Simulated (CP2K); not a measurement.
**CrBr2 under changes of volume**

One of the cells (29.557 Å³/atom); the others are scaled copies at fixed shape and fractional positions:

```
CELL_PARAMETERS angstrom
4.16837 0.00000 0.00000
2.55970 3.28987 0.00000
-0.65297 -0.31928 6.46595
ATOMIC_POSITIONS crystal
Br 0.35423 0.35423 0.76677
Br 0.64577 0.64577 0.23323
Cr 0.00000 0.00000 0.00000
```

The cell is a database's computed one.

| Property | Result |
| --- | --- |
| Program | CP2K 2026.2 |
| Functional | PBE |
| Potentials or basis | POTENTIAL_UZH Br GTH-PBE-q7; GTH_POTENTIALS Cr GTH-PBE-q14; TZVP-MOLOPT-PBE-GTH, TZVP-MOLOPT-SR-GTH basis |
| Density cutoff | 6803 eV |
| k mesh | 8 × 8 × 4 |
| Occupations | fermi-dirac, width 0.05 eV |
| Spin | collinear spin, ferromagnetic start |
| Starting moments | [0.0, 0.0, 3.0] μB |

```tsv
volume (Å³/atom)	energy over the lowest point (meV/atom)	pressure (GPa)	largest force (eV/Å)
27.783	13.93	2.7	0.425
28.374	?	?	?
28.966	1.40	0.8	0.102
29.557	0.00	0.0	0.046
30.148	1.38	-0.7	0.175
30.739	5.25	-1.4	0.297
31.330	11.35	-1.9	0.409
```

Question: What does the run at 28.374 Å³/atom give?

Answer: Energy over the lowest point 5.92 meV/atom; pressure 1.7 GPa; largest force 0.256 eV/Å.

Worked out: A Birch-Murnaghan fit of order 3 (a polynomial in V^(-2/3)) to the other rows has its minimum at 29.55 Å³/atom with B0 = V·E''(V) = 38 GPa and B' = 4.6 at fixed shape and positions, which overstates the stiffness. It gives 5.93 meV/atom at 28.374 Å³/atom, against the run's 5.92, and -dE/dV = 1.7 GPa, against 1.7.

Energies are extrapolated to zero smearing.

Caveats: this functional lacks dispersion, which binds the layers, so the pressure and a relaxed spacing across them are unreliable; the basis of atomic orbitals isn't converged, which shifts pressures, moduli and gaps.

Run times: 7 timed runs behind this (PBE single point; inputs of 3 atoms) took 47 to 63 s of wall time each (median 57 s), on one thread of Intel Xeon Platinum 8488C (Sapphire Rapids). Launch command: `OMP_NUM_THREADS=1 cp2k.psmp -i crbr2_eos.inp -o crbr2_eos.out`. The hosts were shared with other jobs, which can slow a run.
